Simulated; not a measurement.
# KSbF6 — ¹²¹Sb NMR of the central transition

Cell: a Materials Project structure (computed, not necessarily an observed phase), taken as it stands.

```cif
data_KSbF6
_symmetry_space_group_name_H-M 'P4_2/mcm'
_symmetry_Int_Tables_number 132
_cell_length_a 5.1885
_cell_length_b 5.1885
_cell_length_c 9.7064
_cell_angle_alpha 90.000
_cell_angle_beta 90.000
_cell_angle_gamma 90.000
loop_
_atom_site_label
_atom_site_type_symbol
_atom_site_symmetry_multiplicity
_atom_site_Wyckoff_symbol
_atom_site_fract_x
_atom_site_fract_y
_atom_site_fract_z
K K 2 d 0.5000 0.5000 0.7500
Sb Sb 2 a 0.0000 0.0000 0.0000
F5 F 8 o 0.8170 0.1830 0.1371
F7 F 4 i 0.2593 0.7407 0.5000
```

One atom of each set is listed.

Computed with an electronic-structure code: DFT, PBE, plane waves and PAW, scalar-relativistic, 420 eV cutoff, Γ-centred 5×5×3 k-points, Fermi–Dirac smearing 0.02 eV.

¹²¹Sb has I = 5/2 and Q = -543.0 mb (Pyykkö 2018); at 23.5 T its Larmor frequency is ν₀ = 241.0 MHz (from the bare nuclear moment; shielding lowers the observed one by a per cent or two). Only the quadrupole interaction is simulated: positions count from each site's isotropic chemical shift, and J coupling is left out, as are shift anisotropy and dipolar coupling, which fast spinning averages.

(1) Give C_Q, η, the quadrupolar product P_Q = |C_Q|(1 + η²/3)^½, the second-order isotropic shift and the breadth of the pattern (fast magic-angle spinning) for each Sb site.

Results:

(1) 

```json
{"site": "Sb", "first shell": "6 F at 1.89–1.90 Å", "C_Q (MHz)": "12.9", "η": "0.42", "P_Q (MHz)": "13.3", "δ_QIS (ppm)": "-18.3", "breadth (kHz)": "10.2"}
```

δ_QIS = −(ν_Q²/30ν₀²)[I(I+1) − 3/4](1 + η²/3) × 10⁶ ppm with ν_Q = 3|C_Q|/[2I(2I−1)]; it falls as 1/B₀² in ppm, and the breadth as 1/B₀ in kHz.

At this cell the principal stresses reach 5 GPa in size with PBE, which can matter for small gradients. The largest force is 0.6 eV/Å, so the atoms aren't at the calculated equilibrium and relaxing them would move these values. Without spin–orbit coupling (the program notes it for Sb) the gradients can shift by some per cent, and by up to a factor of two, as the program warns. With these PAW files V_zz is typically within 2 to 3 % of all-electron values, but misses above 10 % occur on Sb.

The run behind this (16 atoms in its input) took 27 s on one thread of Arm Neoverse V1. Launch command: `dft run input.yaml --threads 1 --pin off --max-ram 2560MiB --backend cpu --events-out ev --progress --plain --runs-dir out`. The host was shared with other jobs. The program was a development build.
